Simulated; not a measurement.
**Ir$_{2}$P: strain energy, fitted**

Ir$_{2}$P, Fm-3m, a = 5.533 Å. The structure is a COD entry; whether it is the stable form wasn't checked. The program: PBEsol, PAW, 420 eV, Γ-centred 10×10×6 mesh on 6 atoms, Gaussian smearing 0.10 eV; no spin polarisation. Series: biaxial strain in the a-b plane, c and atoms relaxed; x is the strain in per cent. The axes a, b, c are those of the computed cell (3.912, 3.912, 5.533 Å), along [1 1 0], [-1 1 0], [0 0 1] of the cell named above. y is the free energy over the unstrained cell, V0 = 14.113 Å³/atom.

| x (%) | y (meV/atom) |
| --- | --- |
| -4.5 | ? |
| -3.0 | 61.85 |
| -1.5 | 15.48 |
| 0.0 | 0.00 |
| 1.5 | 12.34 |
| 3.0 | 49.40 |
| 4.5 | 107.97 |

Q: Fit y = c2 x² + c3 x³ to the other rows, turn c2 into a modulus, and predict the missing energy.

A: Least squares on the rows shown. y = 6.2350 x² − 0.20576 x³. In eV per unit strain² c2 is 62.35; M is the biaxial modulus (E = M V0 ε²): 62.35 × 160.2 / (14.113) = 708 GPa. The unstrained cell keeps some stress along the strain, worth a slope of -0.53 meV/atom per %, which the form leaves out. At x = -4.5 the fit asked for gives 145.01 meV/atom. The run gave 142.44 meV/atom, so the fit is 2.57 meV/atom too high, 1.8 % of the span of the series, against an rms of 0.79 meV/atom on the fitted rows. The row lies outside the fitted range. With a term in x⁴ added, a fit to the same known rows predicts 150.27 meV/atom, further off still.

Spin–orbit coupling is left out, which can shift energies with elements as heavy as these.

Wall time of the runs with 6 atoms in the input, where recorded: PBEsol single point, 7.6 s on one thread of Intel Xeon 6975P-C (Granite Rapids); PBEsol cell relaxation (6 runs), 1.9 to 3.1 min each on one thread of Arm Neoverse N1. Launch command: `dft run input.yaml --threads 1 --pin off --max-ram 2560MiB --backend cpu --events-out ev --progress --plain --runs-dir out`. Each time covers all that its run computed. The hosts were shared, so the times are rough. The program was a development build.
